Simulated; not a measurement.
# Sn2Ir: compression at zero temperature

The task here is to estimate one member of a computed series from the others.

Program: an electronic-structure code. Level of theory: DFT PBEsol, scalar-relativistic, plane waves, PAW. These are calculated values, not measurements.

1 further run of the same task is left out (set aside as unsound or not needed).

**The structure to begin with**

The structure is cubic, space group Fm-3m (No. 225). The conventional cell has a = 6.347 Å, b = 6.347 Å, c = 6.347 Å, α = 90.00°, β = 90.00°, γ = 90.00°. Around Sn (site symmetry -43m) lie 4 Ir at 2.75 Å. Ir (site symmetry m-3m) has 8 Sn at 2.75 Å in its first shell of neighbours.

Structure file:

```cif
data_structure
_symmetry_space_group_name_H-M 'Fm-3m'
_symmetry_Int_Tables_number 225
_cell_length_a 6.3475
_cell_length_b 6.3475
_cell_length_c 6.3475
_cell_angle_alpha 90.000
_cell_angle_beta 90.000
_cell_angle_gamma 90.000
_cell_volume 255.74
loop_
_atom_site_label
_atom_site_type_symbol
_atom_site_symmetry_multiplicity
_atom_site_Wyckoff_symbol
_atom_site_fract_x
_atom_site_fract_y
_atom_site_fract_z
_atom_site_occupancy
Sn1 Sn 8 c 0.25000 0.75000 0.75000 1
Ir1 Ir 4 a 0.00000 0.00000 0.00000 1
```

It is the result of an earlier relaxation at this level (volume 21.31 Å³/atom; gap on the mesh: none (metal)).

The first run:

input.yaml

```yaml
crystal:
  lattice:
    - [0.0, 3.1840337591, 3.1840337591]
    - [3.1840337591, 0.0, 3.1840337591]
    - [3.1840337591, 3.1840337591, 0.0]
  atoms:
    - { symbol: Sn, position: [0.25, 0.25, 0.25] }
    - { symbol: Sn, position: [0.75, 0.75, 0.75] }
    - { symbol: Ir, position: [0.0, 0.0, 0.0] }
basis:
  ecutwfc: 420
kpoints:
  mp_grid: { grid: [12, 12, 12] }
hamiltonian:
  xc: pbesol
scf:
  occupations: { method: gaussian, width: 0.1 }
output:
  forces: true
  stress: true
  eigenvalues: true
  write_density: true
  write_potential: true
  elf: true
  volumetric_format: npy
relax:
  adjacent_minimum: "off"
  f_tol: 0.008
  max_steps: 50
  cell: { stress_tol: 0.08, p_target: -1.0 }
```

Started as:

```sh
> dft run input.yaml --threads 1 --pin off --max-ram 2560MiB --backend cpu --events-out ev --progress --plain --runs-dir out
```

Steps of the session up to this table: Relaxing at -1 GPa; 1 GPa; Relaxing at 4 GPa; Target pressure 12 GPa; 25 GPa; Relaxing at 50 GPa; Relaxing at 90 GPa.

One table of the session follows, with a row left open; its other results are not shown here.

Lengths are those of the vectors of the cell that was run:

```
P (GPa)  V (Å³/atom)  a (Å)  b (Å)  c (Å)  ΔH (eV/atom)
     -1        21.48  4.500  4.500  4.500        -0.134
      0        21.31  4.488  4.488  4.488         0.000
      1        21.14  4.477  4.477  4.477         0.132
      4        20.69  4.444  4.444  4.444         0.524
     12        19.72  4.374  4.374  4.374         1.531
     25        18.58  4.288  4.288  4.288         3.082
     50            ?      ?      ?      ?             ?
     90        15.51  4.037  4.037  4.037         9.905
```

**Question.** Estimate the row for P (GPa) = 50.

Worked estimate for «V (Å³/atom)». A straight line through the neighbours (25, 18.58) and (90, 15.51) gives 18.58 + (15.51 − 18.58) × (50 − 25) / (90 − 25) = 17.40; a parabola fitted to 3 rows on both sides gives 16.88.

As computed: V (Å³/atom): 17.06; a (Å): 4.168; b (Å): 4.168; c (Å): 4.168; ΔH (eV/atom): 5.854. In «V (Å³/atom)» the line misses by +0.34 and the parabola by -0.18.

ΔH is E + PV over the energy at zero pressure; a, b and c are the vectors of the computed cell. 

Limits of these values: Other structures may take over in this range; these runs cannot find them.

Timing: 8 timed runs behind this (inputs of 3 atoms) took 17 to 57 s of wall time each (median 21 s), on one thread of Arm Neoverse N1 or Arm Neoverse V2. For example: PBEsol cell relaxation, 57 s. The hosts were shared, so the times are rough. The program was a development build.
